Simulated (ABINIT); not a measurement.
TlCl:

```
Tl Cl
1.0
     3.83400    0.00000    0.00000
     0.00000    3.83400    0.00000
     0.00000    0.00000    3.83400
Tl Cl
1 1
Direct
  0.00000 0.00000 0.00000
  0.50000 0.50000 0.50000
```

Base run:

```yaml
Program: ABINIT 10.8.3 (patched build)
Functional: rPW86PBE
Potentials_or_basis: JTH PAW PBE v2.0
Cutoff: 680 eV
k_mesh: 7 × 7 × 7
Occupations: fermi-dirac, width 0.05 eV
Spin: no spin polarisation
```

Its results: pressure 2.2 GPa.

Question: The run is repeated on the same cell with these changes: functional from rPW86PBE to BP86. What comes out?

Answer: Pressure 0.9 GPa.

Caveats: the PAW data sets were made with another functional, which shifts forces and pressure a little.

Time and hardware: two timed runs behind this (inputs of 2 atoms) took 1.7 min of wall time each, on one thread of Intel Xeon at 2.7 GHz. The hosts were shared with other jobs.
